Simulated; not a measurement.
# SiO2 (P6_322): further runs

One crystal, SiO2, is run at these levels: LDA, r2SCAN, PBE; tasks: relaxation of cell and atoms, single point.

All numbers are computed with an electronic-structure code; they aren't measurements. Logs are shortened: lines on timing, memory, paths and dates and some standing lists are left out, and cuts for length are marked.

## (1) The structure

The structure is hexagonal, space group P6_322 (No. 182). Conventional cell: a = 5.069 Å, b = 5.069 Å, c = 8.558 Å, α = 90.00°, β = 90.00°, γ = 120.00°. Si (site symmetry 3) has 4 O at 1.60 to 1.61 Å as nearest neighbours. Around O (site symmetry 2) lie 2 Si at 1.61 Å. O (site symmetry 32) is surrounded by 2 Si at 1.60 Å.

The cell comes from a database or a generator and needn't be the stable form of this composition.

## (2) Relaxation of cell and atoms, LDA

input.yaml reads:

```yaml
crystal:
  lattice:
    - [5.0690738885, 0.0, 0.0]
    - [-2.5345369442, 4.3899467611, 0.0]
    - [0.0, 0.0, 8.55848854]
  atoms:
    - { symbol: Si, position: [0.3333333333, 0.6666666667, 0.4371258] }
    - { symbol: Si, position: [0.3333333333, 0.6666666667, 0.0628742] }
    - { symbol: Si, position: [0.6666666667, 0.3333333333, 0.5628742] }
    - { symbol: Si, position: [0.6666666667, 0.3333333333, 0.9371258] }
    - { symbol: O, position: [0.421258745, 0.0, 0.0] }
    - { symbol: O, position: [0.3333333333, 0.6666666667, 0.25] }
    - { symbol: O, position: [0.6666666667, 0.3333333333, 0.75] }
    - { symbol: O, position: [0.0, 0.578741255, 0.5] }
    - { symbol: O, position: [0.578741255, 0.578741255, 0.0] }
    - { symbol: O, position: [0.578741255, 0.0, 0.5] }
    - { symbol: O, position: [0.421258745, 0.421258745, 0.5] }
    - { symbol: O, position: [0.0, 0.421258745, 0.0] }
hamiltonian:
  xc: lda
  pseudopotentials: { kind: paw }
kpoints:
  mp_grid: { grid: [6, 6, 3] }
scf:
  occupations: { method: fermi_dirac, width: 0.05 }
output:
  forces: true
  stress: true
  eigenvalues: true
relax:
  f_tol: 0.01
  max_steps: 40
  cell: { stress_tol: 0.05 }
```

Potentials or basis: built-in PAW.

Launch:

```sh
$ dft run input.yaml --threads 4 --pin off --max-ram 11264MiB --backend cpu --events-out ev --progress --plain --runs-dir out
```

The program printed:

```text
Warning: RAYON_NUM_THREADS=4 ignored (pool sized by the plan → 4); use --threads N
Engine: dft, aarch64-unknown-linux-gnu
Pseudopotentials: kind: paw
Pseudopotential: Si, paw, valence charge 4, recommended cutoff 420 eV (normal), Si.paw
Pseudopotential: O, paw, valence charge 6, recommended cutoff 420 eV (normal), O.paw
Functional definition: SPW92
  exchange = slater_x
  correlation = pw_c
Crystal: 12 atoms, lattice volume = 190.452 Å³
Basis set: ecut = 420 eV, 3755 PW (Γ)
Bands: 44, of which v1, the nominal top of the filled ones, is band 32 counted from 1 (31 counted from 0)
Symmetry: 12 space group operations
Space group: P6322 (ITA 182), of the structure as read, at distance tolerance 5.8e-5 Å
k-points: 14 of 108 (time reversal used)
Non-local potential: Si, projectors of the file, l = 0: 2, l = 1: 2, l = 2: 2
Non-local potential: O, projectors of the file, l = 0: 2, l = 1: 2, l = 2: 1
PAW form: soft (Blöchl's): semilocal exchange-correlation on the pseudo side does not see the compensation charge
PAW frozen core: Si, regenerated for the run's functional, and the local potential with it (the file was generated under x = pbe(κ = 0.804, μ = 0.2195149727645171), c = pbe(β = 0.06672455060314922))
PAW frozen core: O, regenerated for the run's functional, and the local potential with it (the file was generated under x = pbe(κ = 0.804, μ = 0.2195149727645171), c = pbe(β = 0.06672455060314922))
PAW one-centre angular grid: Si, 110 points (default); XC on 64 Gauss nodes
PAW one-centre angular grid: O, 110 points (default); XC on 64 Gauss nodes
Initial density: superposition of atomic densities (neutral atoms: chi_scale 0, normalization atom), corrected by the library's trained network
Initial wavefunctions: pseudopotential atomic-orbital guess
Functional: x = slater, c = lda
SCF iter   1: F=—  HF=-6890.736717 eV  |F-HF|=—  |Δ(HF+E_count)|=         —  Δρ=1.20e-2  dr2=2.43e-1  ethr=1.77e-3  ⟨swp⟩=7.1  Hψ=3278  notcnv=0  defer=25
preconditioner: auto → Resta (q_TF=auto, 2.275 Å⁻¹)  ε∞=2.8  [insulator: Δε(μ)=5.227 eV  Ē_g=16.183 eV  σ=0.050 eV  W_gap=1.00  n_scr=36 (ndim 8)  ℏωp=21.5 eV  f_vac=0.290  D(μ)=0.00/eV (n_scr^D=0)  ε∞_Penn≈2.8]
SCF iter   2: F=—  HF=-6890.667945 eV  |F-HF|=—  |Δ(HF+E_count)|=   6.88e-2  Δρ=3.22e-3  dr2=6.01e-3  ethr=3.80e-4  ⟨swp⟩=2.6  Hψ=1190  notcnv=0  defer=61
SCF iter   3: F=—  HF=-6890.666077 eV  |F-HF|=—  |Δ(HF+E_count)|=   1.87e-3  Δρ=1.38e-3  dr2=1.91e-3  ethr=9.39e-6  ⟨swp⟩=2.9  Hψ=1098  notcnv=0  defer=61
SCF iter   4: F=—  HF=-6890.665509 eV  |F-HF|=—  |Δ(HF+E_count)|=   5.67e-4  Δρ=5.21e-4  dr2=3.13e-4  ethr=2.99e-6  ⟨swp⟩=1.0  Hψ=555  notcnv=0  defer=61
SCF iter   5: F=—  HF=-6890.665424 eV  |F-HF|=—  |Δ(HF+E_count)|=   8.58e-5  Δρ=9.68e-5  dr2=1.33e-5  ethr=4.89e-7  ⟨swp⟩=1.5  Hψ=686  notcnv=0  defer=61
SCF iter   6: F=—  HF=-6890.665322 eV  |F-HF|=—  |Δ(HF+E_count)|=   1.02e-4  Δρ=3.48e-5  dr2=1.68e-6  ethr=2.08e-8  ⟨swp⟩=2.1  Hψ=890  notcnv=0  defer=61
SCF iter   7: F=-6890.665321 eV  HF=-6890.665321 eV  |F-HF|=5.61e-8  |Δ(HF+E_count)|=   2.19e-7  Δρ=5.53e-6  dr2=3.98e-8  ethr=1.56e-10  ⟨swp⟩=12.3  Hψ=3420  notcnv=0
SCF 1 converged in 7 iterations: F = -6890.665321 eV  dr2 = 3.98e-8
relax step   1: F+E_penalty+E_count = -6890.66532134 eV  Δ(F+E_penalty+E_count) = +0.000e0 eV  max|allowed force component| = 5.795e-2 eV/Å  Δτ_max = 0.0000 Å  P = -1.441 GPa  Ω = 190.452 Å³  (7 SCF iters, dr2 threshold 1.00e-7 eV, accepted)
Crystal: 12 atoms, lattice volume = 189.539 Å³
Initial density: handed on by an earlier stage of this run
Initial wavefunctions: those handed on with the density
iter 1 solved again at ethr=2.94e-6 eV; its pass at ethr=3.10e-3 eV (dr2=1.88e-3 eV) is discarded
[... 66 lines left out ...]
SCF iter   2: F=—  HF=-6890.677729 eV  |F-HF|=—  |Δ(HF+E_count)|=   9.24e-5  Δρ=2.17e-5  dr2=1.44e-7  ethr=9.32e-10  ⟨swp⟩=2.0  Hψ=1058  notcnv=0
SCF iter   3: F=—  HF=-6890.677729 eV  |F-HF|=—  |Δ(HF+E_count)|=   2.86e-8  Δρ=7.39e-6  dr2=1.36e-8  ethr=2.26e-10  ⟨swp⟩=2.0  Hψ=941  notcnv=0
SCF iter   4: F=—  HF=-6890.677729 eV  |F-HF|=—  |Δ(HF+E_count)|=   3.76e-9  Δρ=2.74e-7  dr2=1.77e-10  ethr=2.12e-11  ⟨swp⟩=3.1  Hψ=1134  notcnv=0
SCF iter   5: F=-6890.677729 eV  HF=-6890.677729 eV  |F-HF|=2.09e-11  |Δ(HF+E_count)|=  1.23e-10  Δρ=1.77e-7  dr2=5.03e-11  ethr=1.00e-12  ⟨swp⟩=6.8  Hψ=2380  notcnv=0
SCF 8 converged in 5 iterations: F = -6890.677729 eV  dr2 = 5.03e-11
relax step   8: F+E_penalty+E_count = -6890.67772932 eV  Δ(F+E_penalty+E_count) = +3.779e-3 eV  max|allowed force component| = 1.047e-3 eV/Å  Δτ_max = 0.0000 Å  P = -0.030 GPa  Ω = 186.020 Å³  stress off target by 3.76e-2 GPa  SCF on the basis re-selected at this cell (its energy is not comparable with the rows above)  (5 SCF iters)
basis re-selected at this cell: Δ(F+E_penalty+E_count) = +3.779e-3 eV, ΔP = -0.016 GPa vs the last step (what re-selecting the basis moved, of the pressure what is left beyond the Pulay correction that the steps carried, after the strain that the cell walked since its last selection, with what the two solves' SCF thresholds leave and, on support functions, any second-order correction that the steps lacked; it is no measure of the basis error at this ecutwfc). This SCF's stress stands 3.76e-2 GPa from its target on what of the cell is left free (relax.cell.stress_tol is 5.00e-2 GPa) and its largest allowed force component is 1.05e-3 eV/Å (relax.f_tol is 1.00e-2 eV/Å): within both
SCF converged after 5 iterations
Free energy (F): -6890.677729 eV
Harris-Foulkes:  -6890.677729 eV  (|F-HF|=2.09e-11)
Internal energy: -6890.677729 eV  (E = F + TS)
E sigma→0 (E₀):  -6890.677729 eV
Fermi energy:    3.248505 eV
--- Per-component energies (eV) ---
  E_band       = -414.931449
  E_kinetic    = 1604.003142
  E_local      = -4910.665741  (includes V_loc(G=0)·N_el)
  E_nonlocal   = 502.578685
  E_hartree    = 1823.733104
  E_xc         = -802.695979
  E_vxc        = -939.302918  (∫ρ·V_xc dr)
  E_paw        = -3133.104735  (= ΣΔE_a)
  E_vpaw       = -319.032068  (= ΣTr[D̂ρ^β])
  E_aug_tail   = 0.021408  (compensation charges beyond the density's cutoff)
  E_ewald      = -1975.660309
  E_core_change = 1.112695  (= ΣΔE_core)
  E_smearing   = -0.000000  (= −TS)
  E_closure    = -0.000000  (closes the sum)
  Σ components = -6890.677729   (vs F -6890.677729, Δ=0.00e0)
--- Forces (eV/Å), atoms counted from 1 ---
  atom   1  Si     0.00000000    -0.00000000     0.00104653
  atom   2  Si     0.00000000    -0.00000000    -0.00104653
  atom   3  Si    -0.00000000     0.00000000    -0.00104653
  atom   4  Si    -0.00000000     0.00000000     0.00104653
  atom   5  O     -0.00054185     0.00000000     0.00000000
  atom   6  O      0.00000000    -0.00000000    -0.00000000
  atom   7  O     -0.00000000     0.00000000     0.00000000
  atom   8  O     -0.00027093     0.00046926    -0.00000000
  atom   9  O      0.00027093     0.00046926     0.00000000
  atom  10  O      0.00054185    -0.00000000     0.00000000
  atom  11  O     -0.00027093    -0.00046926    -0.00000000
  atom  12  O      0.00027093    -0.00046926    -0.00000000
  max |Σ_I F_I| component: 1.15e-17 eV/Å
--- Stress (GPa, compression-positive) ---
       -0.037595      -0.000000      -0.000000
       -0.000000      -0.037595      -0.000000
       -0.000000      -0.000000      -0.015710
  P = ⅓ Tr σ = -0.0303 GPa (-0.303 kbar)
--- Band table (eV; the first three rows and the last of 14) ---
  k-point 0: bands = ["-18.7959", "-18.3814", "-17.3236", "-16.6361", "-16.6193", "-16.6193", "-16.6070", "-16.6070", "-9.3195", "-8.0322", "-6.1436", "-5.4102", "-5.3826", "-5.3826", "-5.1971", "-5.1971", "-2.6728", "-2.1897", "-2.1897", "-1.8320", "-1.8320", "-1.5798", "-1.4901", "-1.4901", "-1.4451", "-1.4451", "-0.3916", "-0.3619", "-0.3619", "-0.3354", "0.4194", "0.4194", "5.8991", "8.2305", "8.5484", "9.2365", "9.7382", "9.7382", "10.3486", "10.4385", "10.4385", "10.7655", "12.1823", "12.1823"]
  k-point 1: bands = ["-18.7173", "-18.5196", "-17.1211", "-16.7872", "-16.6180", "-16.6144", "-16.6119", "-16.6083", "-9.0554", "-8.4373", "-5.8730", "-5.5327", "-5.4170", "-5.3281", "-5.2534", "-5.1565", "-2.4189", "-2.1592", "-2.0934", "-1.9780", "-1.9354", "-1.8744", "-1.4738", "-1.4588", "-1.4534", "-1.4448", "-0.3741", "-0.3520", "-0.3470", "0.0379", "0.0603", "0.4444", "6.2758", "7.2047", "9.4455", "9.5292", "9.5714", "9.7432", "10.2322", "10.3506", "10.5030", "11.1576", "11.6563", "12.1039"]
  k-point 2: bands = ["-18.7191", "-18.2965", "-17.4175", "-16.7447", "-16.6403", "-16.6344", "-16.6273", "-16.6138", "-9.1245", "-7.8484", "-6.3860", "-5.4770", "-5.3948", "-5.2574", "-5.1035", "-5.0693", "-2.6774", "-2.2744", "-2.1928", "-1.9372", "-1.8248", "-1.6940", "-1.5907", "-1.5535", "-1.3500", "-1.3365", "-0.7142", "-0.4627", "-0.3147", "-0.2072", "0.2802", "0.4099", "6.2630", "8.5932", "8.6742", "9.2733", "9.6653", "9.8116", "10.2341", "10.3435", "10.6591", "10.9560", "11.4224", "11.9306"]
  k-point 13: bands = ["-18.1027", "-18.1020", "-17.6068", "-17.6052", "-16.6678", "-16.6603", "-16.6497", "-16.6487", "-7.7919", "-7.7715", "-6.5202", "-6.4746", "-5.0130", "-4.9919", "-4.8821", "-4.7235", "-2.7815", "-2.6548", "-2.5096", "-2.4821", "-1.8228", "-1.8017", "-1.7742", "-1.5086", "-1.0510", "-0.9748", "-0.8008", "-0.7807", "-0.3615", "-0.3295", "-0.2226", "0.1196", "8.9085", "9.0009", "9.1542", "9.1904", "9.2018", "9.4047", "10.2865", "10.3795", "10.7149", "10.8605", "11.1580", "11.3805"]
--- Relaxed structure (6 steps of the walk, 6 accepted, 2 SCFs on fresh bases) ---
  F+E_penalty+E_count = -6890.67772932 eV   max|allowed force component| = 1.047e-3 eV/Å   (the final SCF, on the basis selected at the relaxed cell)
  cell:  # Å, volume = 186.0200 Å³
    - [5.01538269327117, -2.8561801550729597e-11, -6.856747630204756e-30]
    - [-2.50769134661085, 4.343448822087932, 1.0427874933995512e-18]
    - [5.729797038185288e-34, 2.0329824705319133e-18, 8.53927044633891]
  atoms:
    - { symbol: Si, position: [0.3333333333333333, 0.6666666666666664, 0.43704841529341903] }
    - { symbol: Si, position: [0.3333333333333333, 0.6666666666666664, 0.06295158470658094] }
    - { symbol: Si, position: [0.6666666666666665, 0.3333333333333332, 0.5629515847065809] }
    - { symbol: Si, position: [0.6666666666666665, 0.3333333333333332, 0.9370484152934189] }
    - { symbol: O, position: [0.41213230255914657, 6.844692780832384e-20, -1.3195989719469238e-22] }
    - { symbol: O, position: [0.3333333333333333, 0.6666666666666664, 0.24999999999999997] }
    - { symbol: O, position: [0.6666666666666665, 0.3333333333333332, 0.75] }
    - { symbol: O, position: [-5.562816552990572e-17, 0.587867697440853, 0.49999999999999994] }
    - { symbol: O, position: [0.5878676974408532, 0.5878676974408531, -8.675285723703904e-20] }
    - { symbol: O, position: [0.5878676974408532, 1.7029448711311621e-19, 0.49999999999999994] }
    - { symbol: O, position: [0.4121323025591465, 0.4121323025591465, 0.49999999999999994] }
    - { symbol: O, position: [-5.551115123125783e-17, 0.4121323025591464, 8.648893744435836e-20] }
```

Run time: 21 s. Hardware: 4 threads of Arm Neoverse V1, shared host; peak memory 0.51 GiB.

What came out:

```yaml
Free_energy: -6890.6777 eV
Relaxed_volume: 15.50 Å³/atom
Relaxed_cell: a = 5.015 Å, b = 5.015 Å, c = 8.539 Å, α = 90.00°, β = 90.00°, γ = 120.00°
Space_group_after_relaxing_to_0.05_Å: P6_322 (No. 182)
Energy_gained_by_relaxing: 1.0 meV/atom
Ionic_steps: 8
Pressure_after_relaxing: 0.0 GPa
Band_gap_on_the_k_mesh: 5.45 eV, indirect (least direct gap 5.48 eV)
```

The path:
```tsv
step	energy change (eV)	largest force (eV/Å)	volume (Å³)
1	0.0000	0.0580	190.45
2	-0.0097	0.0183	189.54
3	-0.0166	0.0263	188.47
4	-0.0171	0.0258	188.39
5	-0.0258	0.0014	186.81
6	-0.0125	0.0014	186.81
7	-0.0162	0.0009	186.02
8	-0.0124	0.0010	186.02
```

Final structure:
```cif
data_structure
_symmetry_space_group_name_H-M 'P 1'
_symmetry_Int_Tables_number 1
_cell_length_a 5.0154
_cell_length_b 5.0154
_cell_length_c 8.5393
_cell_angle_alpha 90.000
_cell_angle_beta 90.000
_cell_angle_gamma 120.000
_cell_volume 186.02
loop_
_atom_site_label
_atom_site_type_symbol
_atom_site_fract_x
_atom_site_fract_y
_atom_site_fract_z
_atom_site_occupancy
Si1 Si 0.33333 0.66667 0.43705 1
Si2 Si 0.33333 0.66667 0.06295 1
Si3 Si 0.66667 0.33333 0.56295 1
Si4 Si 0.66667 0.33333 0.93705 1
O1 O 0.41213 0.00000 0.00000 1
O2 O 0.33333 0.66667 0.25000 1
O3 O 0.66667 0.33333 0.75000 1
O4 O 0.00000 0.58787 0.50000 1
O5 O 0.58787 0.58787 0.00000 1
O6 O 0.58787 0.00000 0.50000 1
O7 O 0.41213 0.41213 0.50000 1
O8 O 0.00000 0.41213 0.00000 1
```

Caveat: odd divisions of the mesh miss points on the zone boundary, where band edges often lie, so the gap on the mesh can be too wide; the plane-wave basis is chosen anew once the cell has moved, so the energies of steps on either side of that aren't comparable; the pressure holds a Pulay correction of +0.7 GPa for the finite cutoff; the PAW data sets come from PBE, with cores solved anew for the run's functional, which leaves a small shift of forces and pressure. A k mesh can miss the band edges.

## (3) Relaxation of cell and atoms, r2SCAN

Changes to input.yaml since step 2:

```diff
@@ -19,3 +19,3 @@
 hamiltonian:
-  xc: lda
+  xc: r2scan
   pseudopotentials: { kind: paw }
```

Potentials or basis: built-in PAW.

Launch:

```sh
$ dft run input.yaml --threads 4 --pin off --max-ram 11264MiB --backend cpu --events-out ev --progress --plain --runs-dir out
```

The program printed:

```text
Warning: RAYON_NUM_THREADS=4 ignored (pool sized by the plan → 4); use --threads N
Engine: dft, aarch64-unknown-linux-gnu
Pseudopotentials: kind: paw
Pseudopotential: Si, paw, valence charge 4, recommended cutoff 500 eV (meta_gga), Si.paw
Pseudopotential: O, paw, valence charge 6, recommended cutoff 500 eV (meta_gga), O.paw
Functional definition: r2SCAN
  parameter k0 = 0.174
  parameter k1 = 0.065
  parameter a1 = 4.9479
  exchange = r2scan_x(k0 = k0, k1 = k1, a1 = a1)
  correlation = r2scan_c
Crystal: 12 atoms, lattice volume = 190.452 Å³
[... 139 lines left out ...]
--- Relaxed structure (5 steps of the walk, 4 accepted, 1 SCFs on fresh bases) ---
  F+E_penalty+E_count = -7120.23333861 eV   max|allowed force component| = 7.966e-4 eV/Å   (the final SCF, on the basis selected at the relaxed cell)
  cell:  # Å, volume = 188.1277 Å³
    - [5.036105022537759, -2.867981250618296e-11, -3.071124285769746e-30]
    - [-2.518052511244042, 4.361394885658442, 4.655223006870728e-19]
    - [-1.7511692197953786e-32, 9.075661943865291e-19, 8.565104512671565]
  atoms:
    - { symbol: Si, position: [0.3333333333333333, 0.6666666666666666, 0.437045621507605] }
    - { symbol: Si, position: [0.3333333333333333, 0.6666666666666666, 0.06295437849239502] }
    - { symbol: Si, position: [0.6666666666666665, 0.3333333333333333, 0.5629543784923949] }
    - { symbol: Si, position: [0.6666666666666665, 0.3333333333333333, 0.937045621507605] }
    - { symbol: O, position: [0.41331417636439954, 1.2955279085454008e-19, -4.961020652094259e-31] }
    - { symbol: O, position: [0.3333333333333333, 0.6666666666666666, 0.25] }
    - { symbol: O, position: [0.6666666666666665, 0.3333333333333333, 0.7500000000000001] }
    - { symbol: O, position: [-5.556317393375175e-17, 0.5866858236356001, 0.5] }
    - { symbol: O, position: [0.5866858236356002, 0.5866858236356003, -7.540349579346704e-20] }
    - { symbol: O, position: [0.5866858236356001, 1.256535472835977e-19, 0.5] }
    - { symbol: O, position: [0.4133141763643996, 0.4133141763643997, 0.5] }
    - { symbol: O, position: [2.7755575615628914e-17, 0.41331417636439965, 7.540349579396277e-20] }
```

Run time: 38 s. Hardware: 4 threads of Arm Neoverse V1, shared host; peak memory 0.86 GiB.

Results:

```
Free energy                            : -7120.2333 eV
Relaxed volume                         : 15.68 Å³/atom
Relaxed cell                           : a = 5.036 Å, b = 5.036 Å, c = 8.565 Å, α = 90.00°, β = 90.00°, γ = 120.00°
Space group after relaxing (to 0.05 Å) : P6_322 (No. 182)
Energy gained by relaxing              : 0.3 meV/atom
Ionic steps                            : 5
Pressure after relaxing                : 0.0 GPa
Band gap on the k mesh                 : 6.22 eV, indirect (least direct gap 6.24 eV)
```

Step by step:
| step | energy change (eV) | largest force (eV/Å) | volume (Å³) |
| --- | --- | --- | --- |
| 1 | 0.0000 | 0.0313 | 190.45 |
| 2 | -0.0003 | 0.0304 | 190.40 |
| 3 | -0.0044 | 0.0393 | 188.37 |
| 4 | -0.0046 | 0.0008 | 188.13 |
| 5 | -0.0038 | 0.0008 | 188.13 |

Final structure:
```
CELL_PARAMETERS angstrom
5.03611 0.00000 0.00000
-2.51805 4.36139 0.00000
0.00000 0.00000 8.56510
ATOMIC_POSITIONS crystal
Si 0.33333 0.66667 0.43705
Si 0.33333 0.66667 0.06295
Si 0.66667 0.33333 0.56295
Si 0.66667 0.33333 0.93705
O 0.41331 0.00000 0.00000
O 0.33333 0.66667 0.25000
O 0.66667 0.33333 0.75000
O 0.00000 0.58669 0.50000
O 0.58669 0.58669 0.00000
O 0.58669 0.00000 0.50000
O 0.41331 0.41331 0.50000
O 0.00000 0.41331 0.00000
```

Levels at points of the mesh, in eV from the valence-band top:
```
            k point  band 29  band 30  band 31  band 32  band 33  band 34  band 35  band 36
 (0.00, 0.00, 0.00)    -0.79    -0.76    -0.02    -0.02     6.22     8.72     8.84     9.84
(0.00, -0.50, 0.00)    -0.92    -0.72    -0.61    -0.01     8.58     8.94     9.48    10.09
```

Caveat: odd divisions of the mesh miss points on the zone boundary, where band edges often lie, so the gap on the mesh can be too wide; the plane-wave basis is chosen anew once the cell has moved, so the energies of steps on either side of that aren't comparable; the PAW data sets come from PBE, with cores solved anew for the run's functional, which leaves a small shift of forces and pressure.

(Continued in part 2 of 2.)
